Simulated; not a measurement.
V2H: all-electron results

```
CELL_PARAMETERS angstrom
2.21345 -1.46955 0.00000
2.21345 1.46955 0.00000
-0.56451 0.00000 4.39284
ATOMIC_POSITIONS crystal
V 0.26961 0.26961 0.73227
V 0.73039 0.73039 0.26773
H 0.00000 0.00000 0.00000
```

Atom numbers follow the list: V1, V2, H3.

The cell is the one relaxed in the Materials Project (mp-642644), not relaxed further here; entries there can be hypothetical.

Spin polarisation is left out, and whether a magnetic state lies lower isn't shown here.

All numbers are computed: DFT, PBE, all-electron LAPW, scalar-relativistic; DFT, PBE, PAW with the program's default frozen-core files, scalar-relativistic.

For LAPW: a Γ-centred 15×15×8 k mesh, Fermi–Dirac smearing of 0.03 eV, basis error target 1 meV/atom, no spin polarisation. PAW takes a cutoff of 420 eV at this cell. The runs share mesh, smearing and spin set-up. Values come from LAPW unless marked.

```json
{
  "Pressure at this cell": "2.33 GPa",
  "Volume per atom": "9.53 Å³"
}
```

Problem. Give the computed value. Bader charges (from the PAW run).

Solution. V1 +0.33, H3 -0.66 e.

Problem. Give the computed value. Density of states at the Fermi level (0.2 eV bin).

Solution. 2.27 states/eV per cell.

Problem. Predict this quantity. Löwdin charges (with 0.25 e of the cell spilling out of the atomic basis, so their sizes and signs hang on that basis).

Solution. V1 0.24, H3 -0.24 e.

Problem. Stress xx, yy, zz (compression positive): what does the calculation give?

Solution. 2.08, 2.43, 2.48 GPa.

Problem. Predict this quantity. Largest force.

Solution. 0.032 eV/Å on V1.

Problem. Give the computed value. Band gap.

Solution. none: with an odd electron count and no spin polarisation the bands can't all be full, a metal in this set-up (spin order or a larger cell could open a gap).

Cost: of two timed runs behind this (inputs of 3 atoms), the shorter took 45 s of wall time and the longer 2.2 min, on one thread (processor not recorded). The program was a development build.
